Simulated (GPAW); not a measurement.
# Cu3Pt (Pm-3m) in GPAW: notebook

One crystal, Cu3Pt, is run at these levels: PBEsol+D3(BJ)+ATM, PBEsol+D4; tasks: relaxation of cell and atoms.

All numbers are computed with GPAW 26.7.0; they aren't measurements. Logs are shortened: lines on timing, memory, paths and dates and some standing lists are left out, and cuts for length are marked. The log counts tension as positive stress, the text compression.

### 1 Starting point

Symmetry: Pm-3m, No. 221, cubic system. The conventional cell has a = 3.710 Å, b = 3.710 Å, c = 3.710 Å, α = 90.00°, β = 90.00°, γ = 90.00°. Pt (site symmetry m-3m) has 12 Cu at 2.62 Å as nearest neighbours. Around Cu (site symmetry 4/mmm) lie 4 Pt at 2.62 Å and 8 Cu at 2.62 Å.

### 2 Relaxation of cell and atoms, PBEsol+D3(BJ)+ATM

run.py reads:

```python
from ase import Atoms
from ase.calculators.mixing import SumCalculator
from ase.filters import FrechetCellFilter
from ase.io import write
from ase.optimize import BFGS
from dftd3.ase import DFTD3
from gpaw import GPAW, PW, setup_paths

setup_paths.insert(0, '.')

atoms = Atoms(['Pt', 'Cu', 'Cu', 'Cu'],
              cell=[[3.71, 0.0, 0.0],
                    [0.0, 3.71, 0.0],
                    [0.0, 0.0, 3.71]],
              scaled_positions=[[0.0, 0.0, 0.0],
                                [0.5, 0.5, 0.0],
                                [0.5, 0.0, 0.5],
                                [0.0, 0.5, 0.5]],
              pbc=True)

calc = GPAW(mode=PW(600),
            xc='PBEsol',
            kpts={'size': (7, 7, 7), 'gamma': True},
            occupations={'name': 'fermi-dirac', 'width': 0.05},
            nbands=45,
            convergence={'density': 1e-05, 'forces': 0.0001},
            maxiter=150,
            txt='gpaw.txt')
atoms.calc = SumCalculator([calc, DFTD3(damping='d3bj', params_tweaks=dict(method='pbesol', atm=True))])
opt = BFGS(FrechetCellFilter(atoms), trajectory='relax.traj', logfile='-')
done = opt.run(fmax=0.02, steps=60)
calc.write('gs.gpw')
write('result.traj', atoms)
print('Converged:', done)
print('Cell:', atoms.cell.cellpar().round(4))
print('Volume:', round(atoms.get_volume(), 4))
print(atoms.get_scaled_positions().round(5))
```

Potentials or basis: PAW data sets generated in the run's folder for this functional, pw.

Run with:

```console
gpaw-setup -f PBEsol Cu Pt
OMP_NUM_THREADS=1 python run.py
```

gpaw.txt:

```text
__  _  _
 | _ |_)|_||  |
 |__||  | ||/\| - 26.7.0

Input parameters:
  mode=PW(ecut=600.0),
  convergence={'density': 1e-05, 'forces': 0.0001},
  kpts=MonkhorstPack(size=(7, 7, 7), gamma=True),
  maxiter=150,
  nbands=45,
  occupations=Occupations(name='fermi-dirac', width=0.05),
  xc=XC(name='PBEsol')

Diagonalizing LCAO Hamiltonian
Converting LCAO to pw mode
   .--------.
  /|        |
 * |        |
 | |        |
 |Cu        |
 | .-Cu-----.
 |/    Cu  /
 Pt-------*

Atoms  # Å, Bohr magnetons
|   | symbol |        x |        y |        z |    initial magnetic moments |
|---|--------|----------|----------|----------|-----------------------------|
| 0 |     Pt | 0.000000 | 0.000000 | 0.000000 | ( 0.0000,  0.0000,  0.0000) |
| 1 |     Cu | 1.855000 | 1.855000 | 0.000000 | ( 0.0000,  0.0000,  0.0000) |
| 2 |     Cu | 1.855000 | 0.000000 | 1.855000 | ( 0.0000,  0.0000,  0.0000) |
| 3 |     Cu | 0.000000 | 1.855000 | 1.855000 | ( 0.0000,  0.0000,  0.0000) |

Unit cell  # Å
| periodic |        x |        y |        z |  lengths |    angles |
|----------|----------|----------|----------|----------|-----------|
|      yes | 3.710000 | 0.000000 | 0.000000 | 3.710000 | 90.000000 |
|      yes | 0.000000 | 3.710000 | 0.000000 | 3.710000 | 90.000000 |
|      yes | 0.000000 | 0.000000 | 3.710000 | 3.710000 | 90.000000 |

Number of symmetries: 48
Symmetry operations  # r_c * U_cc + t_c -> r_c
|    | kind |            matrix            |
|----|------|------------------------------|
|  0 |  E   |  1, 0, 0,  0, 1, 0,  0, 0, 1 |
|  1 |  σ   |  1, 0, 0,  0, 1, 0,  0, 0,-1 |
|  2 |  σ   |  1, 0, 0,  0, 0, 1,  0, 1, 0 |
|  3 |  C4  |  1, 0, 0,  0, 0, 1,  0,-1, 0 |
|  4 |  C4  |  1, 0, 0,  0, 0,-1,  0, 1, 0 |
|  5 |  σ   |  1, 0, 0,  0, 0,-1,  0,-1, 0 |
|  6 |  σ   |  1, 0, 0,  0,-1, 0,  0, 0, 1 |
|  7 |  C2  |  1, 0, 0,  0,-1, 0,  0, 0,-1 |
|  8 |  σ   |  0, 1, 0,  1, 0, 0,  0, 0, 1 |
|  9 |  C2  |  0, 1, 0,  1, 0, 0,  0, 0,-1 |
| 10 |  C3  |  0, 1, 0,  0, 0, 1,  1, 0, 0 |
| 11 |  S6  |  0, 1, 0,  0, 0, 1, -1, 0, 0 |
| 12 |  S6  |  0, 1, 0,  0, 0,-1,  1, 0, 0 |
| 13 |  C3  |  0, 1, 0,  0, 0,-1, -1, 0, 0 |
| 14 |  C4  |  0, 1, 0, -1, 0, 0,  0, 0, 1 |
| 15 |  S4  |  0, 1, 0, -1, 0, 0,  0, 0,-1 |
| 16 |  C3  |  0, 0, 1,  1, 0, 0,  0, 1, 0 |
| 17 |  S6  |  0, 0, 1,  1, 0, 0,  0,-1, 0 |
| 18 |  σ   |  0, 0, 1,  0, 1, 0,  1, 0, 0 |
| 19 |  C4  |  0, 0, 1,  0, 1, 0, -1, 0, 0 |
| 20 |  C2  |  0, 0, 1,  0,-1, 0,  1, 0, 0 |
| 21 |  S4  |  0, 0, 1,  0,-1, 0, -1, 0, 0 |
| 22 |  S6  |  0, 0, 1, -1, 0, 0,  0, 1, 0 |
| 23 |  C3  |  0, 0, 1, -1, 0, 0,  0,-1, 0 |
| 24 |  S6  |  0, 0,-1,  1, 0, 0,  0, 1, 0 |
| 25 |  C3  |  0, 0,-1,  1, 0, 0,  0,-1, 0 |
| 26 |  C4  |  0, 0,-1,  0, 1, 0,  1, 0, 0 |
| 27 |  σ   |  0, 0,-1,  0, 1, 0, -1, 0, 0 |
| 28 |  S4  |  0, 0,-1,  0,-1, 0,  1, 0, 0 |
| 29 |  C2  |  0, 0,-1,  0,-1, 0, -1, 0, 0 |
| 30 |  C3  |  0, 0,-1, -1, 0, 0,  0, 1, 0 |
| 31 |  S6  |  0, 0,-1, -1, 0, 0,  0,-1, 0 |
| 32 |  C4  |  0,-1, 0,  1, 0, 0,  0, 0, 1 |
| 33 |  S4  |  0,-1, 0,  1, 0, 0,  0, 0,-1 |
| 34 |  S6  |  0,-1, 0,  0, 0, 1,  1, 0, 0 |
| 35 |  C3  |  0,-1, 0,  0, 0, 1, -1, 0, 0 |
| 36 |  C3  |  0,-1, 0,  0, 0,-1,  1, 0, 0 |
| 37 |  S6  |  0,-1, 0,  0, 0,-1, -1, 0, 0 |
| 38 |  σ   |  0,-1, 0, -1, 0, 0,  0, 0, 1 |
| 39 |  C2  |  0,-1, 0, -1, 0, 0,  0, 0,-1 |
| 40 |  σ   | -1, 0, 0,  0, 1, 0,  0, 0, 1 |
| 41 |  C2  | -1, 0, 0,  0, 1, 0,  0, 0,-1 |
| 42 |  C2  | -1, 0, 0,  0, 0, 1,  0, 1, 0 |
| 43 |  S4  | -1, 0, 0,  0, 0, 1,  0,-1, 0 |
| 44 |  S4  | -1, 0, 0,  0, 0,-1,  0, 1, 0 |
| 45 |  C2  | -1, 0, 0,  0, 0,-1,  0,-1, 0 |
| 46 |  C2  | -1, 0, 0,  0,-1, 0,  0, 0, 1 |
| 47 |  i   | -1, 0, 0,  0,-1, 0,  0, 0,-1 |
[... 452 lines left out ...]
Fermi level: 8.722
Eigenvalues  # (at kpt = [0.000, 0.000, 0.000])
| band index |      eig [eV] | occ [0-2] |
|------------|---------------|-----------|
|          0 |       -43.512 |     2.000 |
|        ... |               |           |
|         16 |         7.506 |     2.000 |
|         17 |         7.506 |     2.000 |
|         18 |         7.506 |     2.000 |
|         19 |         8.040 |     2.000 |
|         20 |         8.040 |     2.000 |
|         21 |         8.603 |     1.829 |
[... 8 lines left out ...]
|         30 |        20.434 |     0.000 |
|         31 |        20.434 |     0.000 |
|        ... |               |           |
|         44 |        33.171 |     0.000 |

No gap
No difference between direct/indirect transitions

Stress tensor  # eV/Ang^3
|        x |        y |        z |
|----------|----------|----------|
| 0.020122 | 0.000000 | 0.000000 |
| 0.000000 | 0.020122 | 0.000000 |
| 0.000000 | 0.000000 | 0.020122 |

Forces  # eV/Ang
|        x |       y |       z |
|----------|---------|---------|
|  0.00000 | 0.00000 | 0.00000 |  # Pt   0
|  0.00000 | 0.00000 | 0.00000 |  # Cu   1
| -0.00000 | 0.00000 | 0.00000 |  # Cu   2
|  0.00000 | 0.00000 | 0.00000 |  # Cu   3

Interpolating wave functions to new cell

        Cu
            Cu
             Cu
       Pt

Atoms  # Å, Bohr magnetons
|   | symbol |         x |         y |         z |    initial magnetic moments |
|---|--------|-----------|-----------|-----------|-----------------------------|
| 0 |     Pt |  0.000000 |  0.000000 |  0.000000 | ( 0.0000,  0.0000,  0.0000) |
| 1 |     Cu |  1.820850 |  1.820850 | -0.000000 | ( 0.0000,  0.0000,  0.0000) |
| 2 |     Cu |  1.820850 | -0.000000 |  1.820850 | ( 0.0000,  0.0000,  0.0000) |
| 3 |     Cu | -0.000000 |  1.820850 |  1.820850 | ( 0.0000,  0.0000,  0.0000) |

Unit cell  # Å
| periodic |         x |         y |         z |  lengths |    angles |
|----------|-----------|-----------|-----------|----------|-----------|
|      yes |  3.641701 | -0.000000 |  0.000000 | 3.641701 | 90.000000 |
|      yes | -0.000000 |  3.641701 | -0.000000 | 3.641701 | 90.000000 |
|      yes | -0.000000 | -0.000000 |  3.641701 | 3.641701 | 90.000000 |

Number of symmetries: 48
Symmetry operations  # r_c * U_cc + t_c -> r_c
|    | kind |            matrix            |
|----|------|------------------------------|
|  0 |  E   |  1, 0, 0,  0, 1, 0,  0, 0, 1 |
|  1 |  σ   |  1, 0, 0,  0, 1, 0,  0, 0,-1 |
|  2 |  σ   |  1, 0, 0,  0, 0, 1,  0, 1, 0 |
|  3 |  C4  |  1, 0, 0,  0, 0, 1,  0,-1, 0 |
|  4 |  C4  |  1, 0, 0,  0, 0,-1,  0, 1, 0 |
|  5 |  σ   |  1, 0, 0,  0, 0,-1,  0,-1, 0 |
|  6 |  σ   |  1, 0, 0,  0,-1, 0,  0, 0, 1 |
|  7 |  C2  |  1, 0, 0,  0,-1, 0,  0, 0,-1 |
|  8 |  σ   |  0, 1, 0,  1, 0, 0,  0, 0, 1 |
|  9 |  C2  |  0, 1, 0,  1, 0, 0,  0, 0,-1 |
| 10 |  C3  |  0, 1, 0,  0, 0, 1,  1, 0, 0 |
| 11 |  S6  |  0, 1, 0,  0, 0, 1, -1, 0, 0 |
| 12 |  S6  |  0, 1, 0,  0, 0,-1,  1, 0, 0 |
| 13 |  C3  |  0, 1, 0,  0, 0,-1, -1, 0, 0 |
| 14 |  C4  |  0, 1, 0, -1, 0, 0,  0, 0, 1 |
| 15 |  S4  |  0, 1, 0, -1, 0, 0,  0, 0,-1 |
| 16 |  C3  |  0, 0, 1,  1, 0, 0,  0, 1, 0 |
| 17 |  S6  |  0, 0, 1,  1, 0, 0,  0,-1, 0 |
| 18 |  σ   |  0, 0, 1,  0, 1, 0,  1, 0, 0 |
| 19 |  C4  |  0, 0, 1,  0, 1, 0, -1, 0, 0 |
| 20 |  C2  |  0, 0, 1,  0,-1, 0,  1, 0, 0 |
| 21 |  S4  |  0, 0, 1,  0,-1, 0, -1, 0, 0 |
| 22 |  S6  |  0, 0, 1, -1, 0, 0,  0, 1, 0 |
| 23 |  C3  |  0, 0, 1, -1, 0, 0,  0,-1, 0 |
| 24 |  S6  |  0, 0,-1,  1, 0, 0,  0, 1, 0 |
| 25 |  C3  |  0, 0,-1,  1, 0, 0,  0,-1, 0 |
[... 190 lines left out ...]
Fermi level: 9.439
Eigenvalues  # (at kpt = [0.000, 0.000, 0.000])
| band index |      eig [eV] | occ [0-2] |
|------------|---------------|-----------|
|          0 |       -42.926 |     2.000 |
|        ... |               |           |
|         16 |         8.169 |     2.000 |
|         17 |         8.169 |     2.000 |
|         18 |         8.169 |     2.000 |
|         19 |         8.739 |     2.000 |
|         20 |         8.739 |     2.000 |
|         21 |         9.345 |     1.733 |
[... 8 lines left out ...]
|         30 |        21.382 |     0.000 |
|         31 |        21.382 |     0.000 |
|        ... |               |           |
|         44 |        34.507 |     0.000 |

No gap
No difference between direct/indirect transitions

Stress tensor  # eV/Ang^3
|         x |         y |         z |
|-----------|-----------|-----------|
| -0.039251 |  0.000000 |  0.000000 |
|  0.000000 | -0.039251 | -0.000000 |
|  0.000000 | -0.000000 | -0.039251 |

Forces  # eV/Ang
|        x |       y |        z |
|----------|---------|----------|
|  0.00000 | 0.00000 | -0.00000 |  # Pt   0
|  0.00000 | 0.00000 |  0.00000 |  # Cu   1
| -0.00000 | 0.00000 | -0.00000 |  # Cu   2
| -0.00000 | 0.00000 | -0.00000 |  # Cu   3

Interpolating wave functions to new cell

        Cu
            Cu
             Cu
       Pt

Atoms  # Å, Bohr magnetons
|   | symbol |         x |         y |         z |    initial magnetic moments |
|---|--------|-----------|-----------|-----------|-----------------------------|
| 0 |     Pt |  0.000000 |  0.000000 | -0.000000 | ( 0.0000,  0.0000,  0.0000) |
| 1 |     Cu |  1.823388 |  1.823388 | -0.000000 | ( 0.0000,  0.0000,  0.0000) |
| 2 |     Cu |  1.823388 | -0.000000 |  1.823388 | ( 0.0000,  0.0000,  0.0000) |
| 3 |     Cu | -0.000000 |  1.823388 |  1.823388 | ( 0.0000,  0.0000,  0.0000) |

Unit cell  # Å
| periodic |         x |         y |         z |  lengths |    angles |
|----------|-----------|-----------|-----------|----------|-----------|
|      yes |  3.646776 | -0.000000 | -0.000000 | 3.646776 | 90.000000 |
|      yes | -0.000000 |  3.646776 | -0.000000 | 3.646776 | 90.000000 |
|      yes | -0.000000 | -0.000000 |  3.646776 | 3.646776 | 90.000000 |

Number of symmetries: 48
Symmetry operations  # r_c * U_cc + t_c -> r_c
|    | kind |            matrix            |
|----|------|------------------------------|
|  0 |  E   |  1, 0, 0,  0, 1, 0,  0, 0, 1 |
|  1 |  σ   |  1, 0, 0,  0, 1, 0,  0, 0,-1 |
|  2 |  σ   |  1, 0, 0,  0, 0, 1,  0, 1, 0 |
|  3 |  C4  |  1, 0, 0,  0, 0, 1,  0,-1, 0 |
|  4 |  C4  |  1, 0, 0,  0, 0,-1,  0, 1, 0 |
|  5 |  σ   |  1, 0, 0,  0, 0,-1,  0,-1, 0 |
|  6 |  σ   |  1, 0, 0,  0,-1, 0,  0, 0, 1 |
|  7 |  C2  |  1, 0, 0,  0,-1, 0,  0, 0,-1 |
|  8 |  σ   |  0, 1, 0,  1, 0, 0,  0, 0, 1 |
|  9 |  C2  |  0, 1, 0,  1, 0, 0,  0, 0,-1 |
| 10 |  C3  |  0, 1, 0,  0, 0, 1,  1, 0, 0 |
| 11 |  S6  |  0, 1, 0,  0, 0, 1, -1, 0, 0 |
| 12 |  S6  |  0, 1, 0,  0, 0,-1,  1, 0, 0 |
| 13 |  C3  |  0, 1, 0,  0, 0,-1, -1, 0, 0 |
| 14 |  C4  |  0, 1, 0, -1, 0, 0,  0, 0, 1 |
| 15 |  S4  |  0, 1, 0, -1, 0, 0,  0, 0,-1 |
| 16 |  C3  |  0, 0, 1,  1, 0, 0,  0, 1, 0 |
| 17 |  S6  |  0, 0, 1,  1, 0, 0,  0,-1, 0 |
| 18 |  σ   |  0, 0, 1,  0, 1, 0,  1, 0, 0 |
| 19 |  C4  |  0, 0, 1,  0, 1, 0, -1, 0, 0 |
| 20 |  C2  |  0, 0, 1,  0,-1, 0,  1, 0, 0 |
| 21 |  S4  |  0, 0, 1,  0,-1, 0, -1, 0, 0 |
| 22 |  S6  |  0, 0, 1, -1, 0, 0,  0, 1, 0 |
| 23 |  C3  |  0, 0, 1, -1, 0, 0,  0,-1, 0 |
| 24 |  S6  |  0, 0,-1,  1, 0, 0,  0, 1, 0 |
| 25 |  C3  |  0, 0,-1,  1, 0, 0,  0,-1, 0 |
[... 188 lines left out ...]
Fermi level: 9.374
Eigenvalues  # (at kpt = [0.000, 0.000, 0.000])
| band index |      eig [eV] | occ [0-2] |
|------------|---------------|-----------|
|          0 |       -42.978 |     2.000 |
|        ... |               |           |
|         16 |         8.109 |     2.000 |
|         17 |         8.109 |     2.000 |
|         18 |         8.109 |     2.000 |
|         19 |         8.676 |     2.000 |
|         20 |         8.676 |     2.000 |
|         21 |         9.278 |     1.744 |
[... 8 lines left out ...]
|         30 |        21.297 |     0.000 |
|         31 |        21.297 |     0.000 |
|        ... |               |           |
|         44 |        34.388 |     0.000 |

No gap
No difference between direct/indirect transitions

Stress tensor  # eV/Ang^3
|         x |         y |         z |
|-----------|-----------|-----------|
| -0.033445 |  0.000000 | -0.000000 |
|  0.000000 | -0.033445 | -0.000000 |
| -0.000000 | -0.000000 | -0.033445 |

Forces  # eV/Ang
|       x |        y |        z |
|---------|----------|----------|
| 0.00000 |  0.00000 | -0.00000 |  # Pt   0
| 0.00000 |  0.00000 | -0.00000 |  # Cu   1
| 0.00000 | -0.00000 |  0.00000 |  # Cu   2
| 0.00000 |  0.00000 | -0.00000 |  # Cu   3

# Writing to gs.gpw (mode='')
```

Wall time 2.9 min (1 thread of AMD EPYC 7R43 (Zen 3), shared host); peak memory 0.25 GiB.

Results:

```yaml
Free_energy: -22.4901 eV
Relaxed_volume: 12.12 Å³/atom
Relaxed_cell: a = 3.647 Å, b = 3.647 Å, c = 3.647 Å, α = 90.00°, β = 90.00°, γ = 90.00°
Space_group_after_relaxing_to_0.05_Å: Pm-3m (No. 221)
Energy_gained_by_relaxing: 19.7 meV/atom
Ionic_steps: 4
Pressure_after_relaxing: -0.1 GPa
Band_gap_on_the_k_mesh: none (metal or under the smearing width)
Dispersion_energy_per_atom: -0.505 eV
```

Step by step:
```
step  energy change (eV)  largest force (eV/Å)  pressure (GPa)  volume (Å³)
   1              0.0000                0.0000           -9.64        51.06
   2             -0.0231                0.0000           -8.28        50.65
   3             -0.0781                0.0000            0.84        48.30
   4             -0.0789                0.0000           -0.06        48.50
```

Final structure:
```yaml
crystal:
  lattice:
    - [3.64678, 0.00000, 0.00000]
    - [0.00000, 3.64678, 0.00000]
    - [0.00000, 0.00000, 3.64678]
  atoms:
    - { symbol: Pt, position: [0.00000, 0.00000, 0.00000] }
    - { symbol: Cu, position: [0.50000, 0.50000, 0.00000] }
    - { symbol: Cu, position: [0.50000, 0.00000, 0.50000] }
    - { symbol: Cu, position: [0.00000, 0.50000, 0.50000] }
```

Caveat: with these Cu and Au data sets, volumes or pressures lay over 1.5 % or 2 GPa off other programs in two to four cells of ten; the real-space grid changes only in steps as the cell moves; pairwise dispersion overbinds metals, which lowers pressure and volume. Spin-orbit coupling is left out, which matters for the levels of Pt.

### 3 Relaxation of cell and atoms, PBEsol+D4

run.py: that of step 2 with these lines changed.

```diff
@@ -5,3 +5,3 @@
 from ase.optimize import BFGS
-from dftd3.ase import DFTD3
+from dftd4.ase import DFTD4
 from gpaw import GPAW, PW, setup_paths
@@ -28,3 +28,3 @@
             txt='gpaw.txt')
-atoms.calc = SumCalculator([calc, DFTD3(damping='d3bj', params_tweaks=dict(method='pbesol', atm=True))])
+atoms.calc = SumCalculator([calc, DFTD4(method='pbesol')])
 opt = BFGS(FrechetCellFilter(atoms), trajectory='relax.traj', logfile='-')
```

Potentials or basis: PAW data sets generated in the run's folder for this functional, pw.

Run with:

```console
gpaw-setup -f PBEsol Cu Pt
OMP_NUM_THREADS=1 python run.py
```

It took 2.4 min on 1 thread of AMD EPYC 7R43 (Zen 3), shared host; peak memory 0.25 GiB.

Results (log left out):

| Property | Result |
| --- | --- |
| Free energy | -21.9129 eV |
| Relaxed volume | 12.19 Å³/atom |
| Relaxed cell | a = 3.654 Å, b = 3.654 Å, c = 3.654 Å, α = 90.00°, β = 90.00°, γ = 90.00° |
| Space group after relaxing (to 0.05 Å) | Pm-3m (No. 221) |
| Energy gained by relaxing | 15.2 meV/atom |
| Ionic steps | 4 |
| Pressure after relaxing | 0.0 GPa |
| Band gap on the k mesh | none (metal or under the smearing width) |
| Dispersion energy per atom | -0.359 eV |

Step by step:
```tsv
step	energy change (eV)	largest force (eV/Å)	pressure (GPa)	volume (Å³)
1	0.0000	0.0000	-8.46	51.06
2	-0.0177	0.0000	-7.27	50.70
3	-0.0605	0.0000	0.65	48.62
4	-0.0610	0.0000	-0.04	48.78
```

Final structure:
```yaml
crystal:
  lattice:
    - [3.65375, 0.00000, 0.00000]
    - [0.00000, 3.65375, 0.00000]
    - [0.00000, 0.00000, 3.65375]
  atoms:
    - { symbol: Pt, position: [0.00000, 0.00000, 0.00000] }
    - { symbol: Cu, position: [0.50000, 0.50000, 0.00000] }
    - { symbol: Cu, position: [0.50000, 0.00000, 0.50000] }
    - { symbol: Cu, position: [0.00000, 0.50000, 0.50000] }
```

Levels at points of the mesh, in eV from the Fermi level:
```csv
k point,band 21,band 22,band 23,band 24,band 25,band 26,band 27,band 28
"(0.00, 0.00, 0.00)",-0.70,-0.10,-0.10,-0.10,1.79,1.79,1.79,7.49
```

Caveat: with these Cu and Au data sets, volumes or pressures lay over 1.5 % or 2 GPa off other programs in two to four cells of ten; the real-space grid changes only in steps as the cell moves; pairwise dispersion overbinds metals, which lowers pressure and volume. The run has no spin-orbit coupling, so splittings on Pt are missing.
